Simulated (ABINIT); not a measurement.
Crystal: CeO2.

```
Ce O
1.0
     0.00000    2.70365    2.70365
     2.70365    0.00000    2.70365
     2.70365    2.70365    0.00000
Ce O
1 2
Direct
  0.00000 0.00000 0.00000
  0.75000 0.75000 0.75000
  0.25000 0.25000 0.25000
```

Base run:

| Quantity | Value |
| --- | --- |
| Program | ABINIT 10.8.3 (patched build) |
| Functional | LDA |
| Potentials or basis | JTH PAW LDA v2.0 |
| Cutoff | 680 eV |
| k mesh | 7 × 7 × 7 |
| Occupations | fermi-dirac, width 0.05 eV |
| Spin | collinear spin, ferromagnetic start |
| Starting moments | [1.0, 0.0, 0.0] μB |

Its results: band gap on the k mesh 1.94 eV, indirect (least direct gap 1.99 eV); pressure -2.3 GPa; net moment 0.00 μB per cell.

Question: After a change of settings the same cell gave: band gap on the k mesh 2.06 eV, indirect (least direct gap 2.12 eV); pressure -2.3 GPa; net moment 0.00 μB per cell. Which change was it?
A. functional from LDA to PBEsol; potentials or basis from JTH PAW LDA v2.0 to JTH PAW PBE v2.0
B. k mesh from 7 × 7 × 7 to 4 × 4 × 4
C. k mesh from 7 × 7 × 7 to 5 × 5 × 5

Answer: C.

Caveats: the magnetic or orbital state may not be the lowest; small starting moments can end in a higher magnetic state in this program; spin-orbit coupling is left out, which moves the levels of the heavy elements; an odd mesh through Γ misses points on the zone boundary, where band edges often lie; without U or exact exchange the f levels are misplaced, which can shift volumes.

Runs at the PBE level aren't shown here.

Wall time of the runs with 3 atoms in the input: LDA single point (3 runs), 67 s to 3.3 min each; PBEsol single point, 4.6 min. They ran on one thread of Arm Neoverse V1. Launch command: `abinit run.abi > log 2>&1`. This isn't a like-for-like benchmark. The hosts were shared, so the times are rough.
